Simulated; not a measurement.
## A point defect in AlN

These are results of DFT PBE, scalar-relativistic, plane waves, PAW, not measurements. Settings: 420 eV cutoff, 2×2×2 k-mesh, shifted by half a step, Gaussian smearing of 0.01 eV, collinear spin.

Host crystal, relaxed:

```
Al N
1.0
     0.00000    2.20159    2.20159
     2.20159    0.00000    2.20159
     2.20159    2.20159    0.00000
Al N
1 1
Direct
  0.00000 0.00000 0.00000
  0.75000 0.75000 0.75000
```

Supercell of 32 atoms, rows in host cell vectors: -1 3 -1; 3 -1 -1; -1 -1 -1. Atoms relax at the host's cell from a start displaced at random by 0.06 Å near the defect, so other minima may exist. The cell is small, so energies carry finite-size errors of tenths of an eV. The host's Kohn–Sham gap is 3.31 eV. Atoms are taken from and returned to the elements' standard states. Charged cells are corrected for image charges with the computed static dielectric tensor (mean 8.7) and aligned with the host's potential at far atoms (alignment terms reach 0.73 eV). No band-filling term is added, and the Fermi level counts from the host's valence band top.

Starting moments were lost in some runs.

The defect is an interstitial at (0.500, 0.500, 0.500) of the host cell.

| charge | E_f at the valence band top (eV) | over the neutral state (eV) | moment (μB) | largest move (Å) | atoms near the site |
| --- | --- | --- | --- | --- | --- |
| +1 | 2.68 | -3.74 | 0.00 | 0.13 | 4 N at 1.97 Å, 6 Al at 2.33 Å |
| 0 | 6.42 | 0.00 | 0.50 | 0.13 | 4 N at 1.98 Å, 6 Al at 2.33 Å |

Among the charges computed the stable one is +1 at the valence band top and stays so across the gap. In charge 0 the extra carrier would gain by moving to a band edge of the host, so it isn't bound in the gap. In charge 0 the cell has partly filled bands: a level of the defect may be part filled, the carrier may sit in the host's bands, or levels may cross between the k points, so transitions that involve it are doubtful. Other sites of the defect weren't tried. Fractional moments come from partly filled bands of the small cell.

(1) Which element is it? Judge by the nearest distance in charge 0 and covalent radii.
A. Sc
B. Cu
C. S
D. Na
E. N

Answers

(1) B. The nearest neighbour is N at 1.98 Å, and the summed covalent radii with N are 2.03 Å for Cu, 1.42 Å for N, 2.37 Å for Na, 1.76 Å for S, 2.41 Å for Sc, so Cu fits best. Bonds can miss such sums by a tenth of an ångström or more.

This zinc-blende form isn't the usual stable structure of the compound.

Timing: 6 of the runs behind this took 1.1 to 29 s of wall time each (median 4.7 s), on 1 to 4 threads of AMD EPYC 9R45 (Zen 5) or Intel Xeon 6975P-C (Granite Rapids), where recorded. Among them: PBE single point (32 atoms), 1.1 s on 4 threads; PBE relaxation (2 runs, 33 atoms), 24 to 29 s each on 4 threads. Launch command of the longest: `dft run input.yaml --threads 4 --pin off --max-ram 10240MiB --backend cpu --events-out ev --progress --plain --runs-dir out`. Each time covers all that its run computed. Some machines were shared with other jobs. The program was a development build.
